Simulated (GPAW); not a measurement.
# SiC (Moissanite 3C) (F-43m) in GPAW: settings compared, part 2 of 2

GPAW 26.7.0.

**4. Equation of state, SCAN**

run.py

```python
from ase.eos import EquationOfState
from ase.io import Trajectory, read
from ase.units import GPa
from gpaw import GPAW, PW

atoms = read('SiC.cif')

traj = Trajectory('eos.traj', 'w')
volumes, energies = [], []
for x in [0.94, 0.96, 0.98, 1.0, 1.02, 1.04, 1.06]:
    a = atoms.copy()
    a.set_cell(atoms.cell * x**(1 / 3), scale_atoms=True)
    calc = GPAW(mode=PW(800),
                xc='MGGA_X_SCAN+MGGA_C_SCAN',
                kpts={'size': (10, 10, 10), 'gamma': True},
                occupations={'name': 'fermi-dirac', 'width': 0.05},
                nbands=11,
                convergence={'density': 1e-05, 'energy': 1e-05},
                maxiter=150,
                txt=f'eos-{x:.2f}.txt')
    a.calc = calc
    energies.append(a.get_potential_energy(force_consistent=True))
    volumes.append(a.get_volume())
    p = -a.get_stress()[:3].mean() / GPa
    calc.write(f'eos-{x:.2f}.gpw')
    traj.write(a)
    print(f'{x:.2f} {volumes[-1]:10.4f} A^3 {energies[-1]:14.6f} eV {p:9.3f} GPa', flush=True)

v0, e0, B = EquationOfState(volumes, energies, eos='birchmurnaghan').fit()
print(f'V0 = {v0:.4f} A^3, E0 = {e0:.6f} eV, B0 = {B / GPa:.2f} GPa')
```

SiC.cif

```cif
data_SiC
_cell_length_a 3.08157135
_cell_length_b 3.08157135
_cell_length_c 3.08157135
_cell_angle_alpha 60.00000000
_cell_angle_beta 60.00000000
_cell_angle_gamma 60.00000000
_space_group_name_H-M_alt 'P1'
_space_group_name_Hall 'P 1'
_space_group_IT_number 1
loop_
_space_group_symop_operation_xyz
'x,y,z'
loop_
_atom_site_label
_atom_site_type_symbol
_atom_site_symmetry_multiplicity
_atom_site_Wyckoff_symbol
_atom_site_fract_x
_atom_site_fract_y
_atom_site_fract_z
_atom_site_occupancy
Si1 Si 1 a 0.0000000000 0.0000000000 0.0000000000 1
C1 C 1 a 0.7500000000 0.7500000000 0.7500000000 1
```

Potentials or basis: GPAW PAW data sets (gpaw-data 1.2.1), pw.

Command:

```bash
$ OMP_NUM_THREADS=1 python run.py
```

Log:

```text
__  _  _
 | _ |_)|_||  |
 |__||  | ||/\| - 26.7.0

Input parameters:
  mode=PW(ecut=800.0),
  convergence={'density': 1e-05, 'energy': 1e-05},
  kpts=MonkhorstPack(size=(10, 10, 10), gamma=True),
  maxiter=150,
  nbands=11,
  occupations=Occupations(name='fermi-dirac', width=0.05),
  xc=XC(name='MGGA_X_SCAN+MGGA_C_SCAN')

Diagonalizing LCAO Hamiltonian
Converting LCAO to pw mode

                    C

       Si

Atoms  # Å, Bohr magnetons
|   | symbol |        x |        y |        z |    initial magnetic moments |
|---|--------|----------|----------|----------|-----------------------------|
| 0 |     Si | 0.000000 | 0.000000 | 0.000000 | ( 0.0000,  0.0000,  0.0000) |
| 1 |      C | 4.527997 | 2.614240 | 1.848547 | ( 0.0000,  0.0000,  0.0000) |

Unit cell  # Å
| periodic |        x |        y |        z |  lengths |    angles |
|----------|----------|----------|----------|----------|-----------|
|      yes | 3.018664 | 0.000000 | 0.000000 | 3.018664 | 60.000000 |
|      yes | 1.509332 | 2.614240 | 0.000000 | 3.018664 | 60.000000 |
|      yes | 1.509332 | 0.871413 | 2.464729 | 3.018664 | 60.000000 |

Number of symmetries: 24
Symmetry operations  # r_c * U_cc + t_c -> r_c
|    | kind |            matrix            |
|----|------|------------------------------|
|  0 |  E   |  1, 0, 0,  0, 1, 0,  0, 0, 1 |
|  1 |  σ   |  1, 0, 0,  0, 0, 1,  0, 1, 0 |
|  2 |  σ   |  1, 0,-1,  0, 1,-1,  0, 0,-1 |
|  3 |  C3  |  1, 0,-1,  0, 0,-1,  0, 1,-1 |
|  4 |  C3  |  1,-1, 0,  0,-1, 1,  0,-1, 0 |
|  5 |  σ   |  1,-1, 0,  0,-1, 0,  0,-1, 1 |
|  6 |  σ   |  0, 1, 0,  1, 0, 0,  0, 0, 1 |
|  7 |  C3  |  0, 1, 0,  0, 0, 1,  1, 0, 0 |
|  8 |  C2  |  0, 1,-1,  1, 0,-1,  0, 0,-1 |
|  9 |  S4  |  0, 1,-1,  0, 0,-1,  1, 0,-1 |
| 10 |  C3  |  0, 0, 1,  1, 0, 0,  0, 1, 0 |
| 11 |  σ   |  0, 0, 1,  0, 1, 0,  1, 0, 0 |
| 12 |  S4  |  0, 0,-1,  1, 0,-1,  0, 1,-1 |
| 13 |  C3  |  0, 0,-1,  0, 1,-1,  1, 0,-1 |
| 14 |  S4  |  0,-1, 1,  1,-1, 0,  0,-1, 0 |
| 15 |  C2  |  0,-1, 1,  0,-1, 0,  1,-1, 0 |
| 16 |  C3  |  0,-1, 0,  1,-1, 0,  0,-1, 1 |
| 17 |  S4  |  0,-1, 0,  0,-1, 1,  1,-1, 0 |
| 18 |  S4  | -1, 1, 0, -1, 0, 1, -1, 0, 0 |
| 19 |  C3  | -1, 1, 0, -1, 0, 0, -1, 0, 1 |
| 20 |  C3  | -1, 0, 1, -1, 1, 0, -1, 0, 0 |
| 21 |  S4  | -1, 0, 1, -1, 0, 0, -1, 1, 0 |
| 22 |  σ   | -1, 0, 0, -1, 1, 0, -1, 0, 1 |
| 23 |  C2  | -1, 0, 0, -1, 0, 1, -1, 1, 0 |

BZ-sampling:
  Number of BZ points: 1000
  Number of IBZ points: 47

  Monkhorst-Pack size: [10, 10, 10]
  Monkhorst-Pack shift: [0.05, 0.05, 0.05]

K-points  # in reciprocal-cell coordinates
[... 74 lines left out ...]
      filter: 1.14  # [Å]
      core: 1.14  # [Å]
    projectors
    | kind |    occ | energy [eV] | rcut [Å] |
    |------|--------|-------------|----------|
    |   2s |  2.000 |     -13.751 |    0.635 |
    |   2p |  2.000 |      -5.284 |    0.635 |
    |    s |        |      13.461 |    0.635 |
    |    p |        |      21.927 |    0.635 |
    |    d |        |       0.000 |    0.635 |

    Using partial waves for C as LCAO basis

Reference energy: -8913.972366  # eV

eigensolver:
  PPCG
  Converge bands: occupied
  niter=2

density mixing:
  MSR1-Mixer
  Pratt-step length: 0.05
  Maximum mixing coefficient: 0.75
  Old densities: 10
  SVD Regularization: 0.005
  Good broyden scale: 1.0
  Trust region scale: 1.0
  Backstep threshold: 4.0
  History deletion threshold: 6.0
  Fourier metric: weight=20.0, sigma=0.015

occupation numbers:
  Fermi-Dirac:
    width: 0.0500  # eV

poisson solver:
  ecut: 6400.0  # eV

xc functional:
  name: MGGA_X_SCAN+MGGA_C_SCAN with 2 nearest neighbor stencil

convergence criteria:
- Maximum integral of absolute [dens]ity change: 1e-05 electrons / valence electron
- Maximum [total energy] change in last 3 cyles: 1e-05 eV / valence electron
- Maximum integral of absolute [eigenst]ate change: 4e-08 eV^2 / valence electron
maximum number of iterations: 150

SCF iterations
|iter     | |      energy | eigst |  dens |
|---------|-|-------------|-------|-------|
|iter:   1| |  -23.244136 | -0.06 |       |
|iter:   2| |  -20.992595 | -1.44 | -0.57 |
|iter:   3| |  -20.255291 | -0.89 | -0.62 |
|iter:   4| |  -20.445566 | -2.14 | -1.26 |
|iter:   5| |  -20.466571 | -2.73 | -1.60 |
|iter:   6| |  -20.468238 | -4.16 | -2.26 |
|iter:   7| |  -20.468259 | -5.41 | -2.90 |
|iter:   8| |  -20.468261c| -6.45 | -3.63 |
|iter:   9| |  -20.468260c| -7.90c| -4.38 |
|iter:  10| |  -20.468260c| -8.00c| -5.09c|

Converged in 10 steps
Energy contributions relative to reference atoms: (reference = -8913.972366)

Energy contributions:
  Kinetic:          19.715467
  Coulomb:         -15.587308
  Zero:             -0.041445
  External:          0.000000
  Xc:              -24.554975
  Entropy:          -0.000000
  Spinorbit:         0.000000
  ----------------------------
  Free energy:     -20.468260
  Extrapolated:    -20.468260

dipole moment: (-11.098994, -6.408007, -4.531145)  # |e|*Ang

Fermi level: 9.655
Eigenvalues  # (at kpt = [0.000, 0.000, 0.000])
| band index |      eig [eV] | occ [0-2] |
|------------|---------------|-----------|
|          0 |        -7.908 |     2.000 |
|          1 |         8.808 |     2.000 |
|          2 |         8.809 |     2.000 |
|          3 |         8.809 |     2.000 |
|          4 |        16.456 |     0.000 |
|          5 |        17.082 |     0.000 |
|          6 |        17.083 |     0.000 |
|          7 |        17.085 |     0.000 |
|          8 |        24.383 |     0.000 |
|          9 |        24.385 |     0.000 |
|         10 |        27.601 |     0.000 |

Gap: 1.660 eV
Transition (v -> c):
  (s=0, k=0, n=3, [0.00, 0.00, 0.00]) -> (s=0, k=41, n=4, [0.50, 0.50, 0.00])
Direct/indirect transitions are different
Direct gap: 5.130 eV
Transition at: (s=0, k=41, n=3, [0.50, 0.50, 0.00])

Stress tensor  # eV/Ang^3
|         x |         y |         z |
|-----------|-----------|-----------|
| -0.101046 |  0.000000 |  0.000000 |
|  0.000000 | -0.101046 |  0.000000 |
|  0.000000 |  0.000000 | -0.101046 |

# Writing to eos-0.94.gpw (mode='')
```

stdout:

```text
0.94    19.4504 A^3     -20.468260 eV    16.189 GPa
0.96    19.8643 A^3     -20.503065 eV    10.356 GPa
0.98    20.2781 A^3     -20.523562 eV     5.076 GPa
1.00    20.6920 A^3     -20.531351 eV     0.175 GPa
1.02    21.1058 A^3     -20.526947 eV    -4.179 GPa
1.04    21.5196 A^3     -20.511582 eV    -8.127 GPa
1.06    21.9335 A^3     -20.486607 eV   -11.700 GPa
V0 = 20.7427 A^3, E0 = -20.531318 eV, B0 = 228.15 GPa
```

eos-0.96.txt:

```text
SCF iterations
|iter     | |      energy | eigst |  dens |
|---------|-|-------------|-------|-------|
|iter:   1| |  -23.242473 | -0.07 |       |
|iter:   2| |  -21.010149 | -1.44 | -0.57 |
|iter:   3| |  -20.297265 | -0.90 | -0.62 |
|iter:   4| |  -20.481260 | -2.17 | -1.27 |
|iter:   5| |  -20.501365 | -2.74 | -1.60 |
[... 41 lines left out ...]
  (s=0, k=0, n=3, [0.00, 0.00, 0.00]) -> (s=0, k=41, n=4, [0.50, 0.50, 0.00])
Direct/indirect transitions are different
Direct gap: 5.105 eV
Transition at: (s=0, k=41, n=3, [0.50, 0.50, 0.00])

Stress tensor  # eV/Ang^3
|         x |         y |         z |
|-----------|-----------|-----------|
| -0.064636 |  0.000000 |  0.000000 |
|  0.000000 | -0.064636 |  0.000000 |
|  0.000000 |  0.000000 | -0.064636 |

# Writing to eos-0.96.gpw (mode='')
```

Hardware: 1 thread of Intel Xeon Platinum 8259CL at 2.50GHz (Skylake/Cascade Lake), shared host.

What came out:

```yaml
Equilibrium_volume: "10.37 Å³/atom (rough: see the caveat)"
Bulk_modulus: 228 GPa (rough)
```

Energy against volume, from the lowest point:
```tsv
volume (Å³/atom)	energy (meV/atom)
9.725	31.55
9.932	14.14
10.139	3.89
10.346	0.00
10.553	2.20
10.760	9.88
10.967	22.37
```

Caveat: the PAW data sets were made with another functional, which shifts forces and pressure a little.

**5. Equation of state, mBEEF**

run.py, as its differences from that of step 4:

```diff
@@ -5,3 +5,3 @@
 
-atoms = read('SiC.cif')
+atoms = read('POSCAR')
 
@@ -13,3 +13,3 @@
     calc = GPAW(mode=PW(800),
-                xc='MGGA_X_SCAN+MGGA_C_SCAN',
+                xc='mBEEF',
                 kpts={'size': (10, 10, 10), 'gamma': True},
```

POSCAR

```
SiC
1.0
    0.0000000000      2.1790000000      2.1790000000
    2.1790000000      0.0000000000      2.1790000000
    2.1790000000      2.1790000000      0.0000000000
Si C
1 1
Direct
    0.0000000000      0.0000000000      0.0000000000
    0.7500000000      0.7500000000      0.7500000000
```

Potentials or basis: GPAW PAW data sets (gpaw-data 1.2.1), pw.

Command:

```bash
$ OMP_NUM_THREADS=1 python run.py
```

Log:

```text
__  _  _
 | _ |_)|_||  |
 |__||  | ||/\| - 26.7.0

Input parameters:
  mode=PW(ecut=800.0),
  convergence={'density': 1e-05, 'energy': 1e-05},
  kpts=MonkhorstPack(size=(10, 10, 10), gamma=True),
  maxiter=150,
  nbands=11,
  occupations=Occupations(name='fermi-dirac', width=0.05),
  xc=XC(name='mBEEF')

Diagonalizing LCAO Hamiltonian
Converting LCAO to pw mode

                 C

       Si

Atoms  # Å, Bohr magnetons
|   | symbol |        x |        y |        z |    initial magnetic moments |
|---|--------|----------|----------|----------|-----------------------------|
| 0 |     Si | 0.000000 | 0.000000 | 0.000000 | ( 0.0000,  0.0000,  0.0000) |
| 1 |      C | 3.201777 | 3.201777 | 3.201777 | ( 0.0000,  0.0000,  0.0000) |

Unit cell  # Å
| periodic |        x |        y |        z |  lengths |    angles |
|----------|----------|----------|----------|----------|-----------|
|      yes | 0.000000 | 2.134518 | 2.134518 | 3.018664 | 60.000000 |
|      yes | 2.134518 | 0.000000 | 2.134518 | 3.018664 | 60.000000 |
|      yes | 2.134518 | 2.134518 | 0.000000 | 3.018664 | 60.000000 |

Number of symmetries: 24
Symmetry operations  # r_c * U_cc + t_c -> r_c
|    | kind |            matrix            |
|----|------|------------------------------|
|  0 |  E   |  1, 0, 0,  0, 1, 0,  0, 0, 1 |
|  1 |  σ   |  1, 0, 0,  0, 0, 1,  0, 1, 0 |
|  2 |  σ   |  1, 0,-1,  0, 1,-1,  0, 0,-1 |
|  3 |  C3  |  1, 0,-1,  0, 0,-1,  0, 1,-1 |
|  4 |  C3  |  1,-1, 0,  0,-1, 1,  0,-1, 0 |
|  5 |  σ   |  1,-1, 0,  0,-1, 0,  0,-1, 1 |
|  6 |  σ   |  0, 1, 0,  1, 0, 0,  0, 0, 1 |
|  7 |  C3  |  0, 1, 0,  0, 0, 1,  1, 0, 0 |
|  8 |  C2  |  0, 1,-1,  1, 0,-1,  0, 0,-1 |
|  9 |  S4  |  0, 1,-1,  0, 0,-1,  1, 0,-1 |
| 10 |  C3  |  0, 0, 1,  1, 0, 0,  0, 1, 0 |
| 11 |  σ   |  0, 0, 1,  0, 1, 0,  1, 0, 0 |
| 12 |  S4  |  0, 0,-1,  1, 0,-1,  0, 1,-1 |
| 13 |  C3  |  0, 0,-1,  0, 1,-1,  1, 0,-1 |
| 14 |  S4  |  0,-1, 1,  1,-1, 0,  0,-1, 0 |
| 15 |  C2  |  0,-1, 1,  0,-1, 0,  1,-1, 0 |
| 16 |  C3  |  0,-1, 0,  1,-1, 0,  0,-1, 1 |
| 17 |  S4  |  0,-1, 0,  0,-1, 1,  1,-1, 0 |
| 18 |  S4  | -1, 1, 0, -1, 0, 1, -1, 0, 0 |
| 19 |  C3  | -1, 1, 0, -1, 0, 0, -1, 0, 1 |
| 20 |  C3  | -1, 0, 1, -1, 1, 0, -1, 0, 0 |
| 21 |  S4  | -1, 0, 1, -1, 0, 0, -1, 1, 0 |
| 22 |  σ   | -1, 0, 0, -1, 1, 0, -1, 0, 1 |
| 23 |  C2  | -1, 0, 0, -1, 0, 1, -1, 1, 0 |

BZ-sampling:
  Number of BZ points: 1000
  Number of IBZ points: 47

  Monkhorst-Pack size: [10, 10, 10]
  Monkhorst-Pack shift: [0.05, 0.05, 0.05]

K-points  # in reciprocal-cell coordinates
|     |                                coordinates |     weight |
|-----|--------------------------------------------|------------|
|   0 | (  0.00000000,   0.00000000,   0.00000000) | 0.00100000 |
|   1 | (  0.10000000,   0.10000000,   0.00000000) | 0.00600000 |
|   2 | (  0.10000000,   0.10000000,   0.10000000) | 0.00800000 |
|   3 | (  0.20000000,   0.10000000,   0.10000000) | 0.01200000 |
|   4 | (  0.20000000,   0.20000000,   0.00000000) | 0.00600000 |
|   5 | (  0.20000000,   0.20000000,   0.10000000) | 0.02400000 |
|   6 | (  0.20000000,   0.20000000,   0.20000000) | 0.00800000 |
|   7 | (  0.30000000,   0.20000000,   0.10000000) | 0.02400000 |
|   8 | (  0.30000000,   0.20000000,   0.20000000) | 0.02400000 |
|   9 | (  0.30000000,   0.30000000,   0.00000000) | 0.00600000 |
| ... |                                            |            |
|  46 | (  0.50000000,   0.50000000,   0.50000000) | 0.00400000 |

Plane wave coefficients: 1010
Cutoff: 800.0 eV

Spin-components: 1 (collinear spins)
Bands:           11
Projectors:      10
Spin-degeneracy: 2
Datatype:        complex128

Parallelization:
  kpt:    1
  domain: 1
  band:   1

Density:
  Valence electrons: 8.0
  Components: 1
  Grid points: [20 20 20]
  Charge: 0.0  # |e|

Potential:
  Grid points: [20 20 20]

species:
  Si:
    name:    Silicon
    Z:       14.0
    valence: 4
    core:    10
    charge:  0.0  # [|e|]
    compensation charges:
      type: gauss
      rc: 0.33  # [Å]
      lmax: 2
    cutoffs:
      filter: 1.86  # [Å]
      core: 2.06  # [Å]
    projectors
    | kind |    occ | energy [eV] | rcut [Å] |
    |------|--------|-------------|----------|
    |   3s |  2.000 |     -10.812 |    1.058 |
    |   3p |  2.000 |      -4.081 |    1.058 |
    |    s |        |      16.399 |    1.058 |
    |    p |        |      23.130 |    1.058 |
    |    d |        |       0.000 |    1.058 |

    Using partial waves for Si as LCAO basis

  C:
    name:    Carbon
    Z:       6.0
    valence: 4
    core:    2
    charge:  0.0  # [|e|]
    compensation charges:
      type: gauss
      rc: 0.20  # [Å]
      lmax: 2
    cutoffs:
      filter: 1.14  # [Å]
      core: 1.14  # [Å]
    projectors
    | kind |    occ | energy [eV] | rcut [Å] |
    |------|--------|-------------|----------|
    |   2s |  2.000 |     -13.751 |    0.635 |
    |   2p |  2.000 |      -5.284 |    0.635 |
    |    s |        |      13.461 |    0.635 |
    |    p |        |      21.927 |    0.635 |
    |    d |        |       0.000 |    0.635 |

    Using partial waves for C as LCAO basis

Reference energy: -8913.972366  # eV

eigensolver:
  PPCG
  Converge bands: occupied
  niter=2

density mixing:
  MSR1-Mixer
  Pratt-step length: 0.05
  Maximum mixing coefficient: 0.75
  Old densities: 10
  SVD Regularization: 0.005
  Good broyden scale: 1.0
  Trust region scale: 1.0
  Backstep threshold: 4.0
  History deletion threshold: 6.0
  Fourier metric: weight=20.0, sigma=0.015

occupation numbers:
  Fermi-Dirac:
    width: 0.0500  # eV

poisson solver:
  ecut: 6400.0  # eV

xc functional:
  name: mBEEF with 2 nearest neighbor stencil

convergence criteria:
- Maximum integral of absolute [dens]ity change: 1e-05 electrons / valence electron
- Maximum [total energy] change in last 3 cyles: 1e-05 eV / valence electron
- Maximum integral of absolute [eigenst]ate change: 4e-08 eV^2 / valence electron
maximum number of iterations: 150

SCF iterations
|iter     | |      energy | eigst |  dens |
|---------|-|-------------|-------|-------|
|iter:   1| |  -45.845693 | +0.01 |       |
|iter:   2| |  -42.093857 | -1.38 | -0.56 |
|iter:   3| |  -41.564753 | -0.98 | -0.62 |
|iter:   4| |  -41.727333 | -1.70 | -1.07 |
|iter:   5| |  -41.775796 | -2.59 | -1.58 |
|iter:   6| |  -41.780960 | -3.51 | -2.04 |
|iter:   7| |  -41.781021 | -5.46 | -2.94 |
|iter:   8| |  -41.781033c| -5.94 | -3.33 |
|iter:   9| |  -41.781033c| -7.93c| -4.30 |
|iter:  10| |  -41.781033c| -9.37c| -4.90 |
|iter:  11| |  -41.781033c| -8.88c| -5.52c|

Converged in 11 steps
Energy contributions relative to reference atoms: (reference = -8913.972366)

Energy contributions:
  Kinetic:          18.791698
  Coulomb:         -14.604841
  Zero:             -0.052081
  External:          0.000000
  Xc:              -45.915809
  Entropy:          -0.000000
  Spinorbit:         0.000000
  ----------------------------
  Free energy:     -41.781033
  Extrapolated:    -41.781033

dipole moment: (-7.853429, -7.853429, -7.853429)  # |e|*Ang

Fermi level: 9.354
Eigenvalues  # (at kpt = [0.000, 0.000, 0.000])
| band index |      eig [eV] | occ [0-2] |
|------------|---------------|-----------|
|          0 |        -8.227 |     2.000 |
|          1 |         8.464 |     2.000 |
|          2 |         8.464 |     2.000 |
|          3 |         8.464 |     2.000 |
|          4 |        16.181 |     0.000 |
|          5 |        16.803 |     0.000 |
|          6 |        16.803 |     0.000 |
|          7 |        16.803 |     0.000 |
|          8 |        24.050 |     0.000 |
|          9 |        24.050 |     0.000 |
|         10 |        27.422 |     0.000 |

Gap: 1.747 eV
Transition (v -> c):
  (s=0, k=0, n=3, [0.00, 0.00, 0.00]) -> (s=0, k=41, n=4, [0.50, 0.50, 0.00])
Direct/indirect transitions are different
Direct gap: 5.186 eV
Transition at: (s=0, k=41, n=3, [0.50, 0.50, 0.00])

Stress tensor  # eV/Ang^3
|         x |         y |         z |
|-----------|-----------|-----------|
| -0.096713 | -0.000000 | -0.000000 |
| -0.000000 | -0.096713 |  0.000000 |
| -0.000000 |  0.000000 | -0.096713 |

# Writing to eos-0.94.gpw (mode='')
```

What came out:

```yaml
Equilibrium_volume: "10.34 Å³/atom (rough: see the caveat)"
Bulk_modulus: 228 GPa (rough)
```

Energy against volume, from the lowest point:
```
volume (Å³/atom)  energy (meV/atom)
           9.725              28.80
           9.932              12.28
          10.139               2.92
          10.346               0.00
          10.553               2.98
          10.760              11.38
          10.967              24.57
```

Caveat: the PAW data sets were made with another functional, which shifts forces and pressure a little.
